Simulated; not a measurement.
# CdAg: all-electron results

```
Cd Ag
1.0
     3.35272    0.00000    0.00000
     0.00000    3.35272    0.00000
     0.00000    0.00000    3.35272
Cd Ag
1 1
Direct
  0.50000 0.50000 0.50000
  0.00000 0.00000 0.00000
```

Atom numbers follow the list: Cd1, Ag2.

The cell is the one relaxed in the Materials Project (mp-2642), not relaxed further here; entries there can be hypothetical.

Levels of theory: DFT, r2SCAN, all-electron LAPW, scalar-relativistic; DFT, r2SCAN, PAW with the program's default frozen-core files, scalar-relativistic.

For LAPW: a Γ-centred 11×11×11 k mesh, Fermi–Dirac smearing of 0.05 eV, basis error target 1 meV/atom, no spin polarisation. PAW takes a cutoff of 500 eV at this cell (files made with PBE, cores remade for this functional). The runs share mesh, smearing and spin set-up. Values come from LAPW unless marked.

```
Bader charges (from the PAW run) : Cd1 +0.24, Ag2 -0.24 e
Band gap                         : none: with an odd electron count and no spin polarisation the bands can't all be full, a metal in this set-up (spin order or a larger cell could open a gap)
Volume per atom                  : 127.2 bohr³
```

(1) Give the computed value. Density of states at the Fermi level (0.2 eV bin).

(2) Predict this quantity. Löwdin charges (with 0.64 e of the cell spilling out of the atomic basis, so their sizes and signs hang on that basis).

(3) Pressure at this cell: what does the calculation give?

## Answers

(1) 0.52 states/eV per cell.

(2) Cd1 0.76, Ag2 -0.12 e.

(3) -0.67 GPa.

Timing: of two timed runs behind this (inputs of 2 atoms), the shorter took 21 s of wall time and the longer 38 s, on one thread of Arm Neoverse V1. Launch command: `dft run input.yaml --threads 1 --pin off --max-ram 2048MiB --backend cpu --events-out ev --progress --plain --runs-dir out`. The hosts were shared, and the program was a development build.
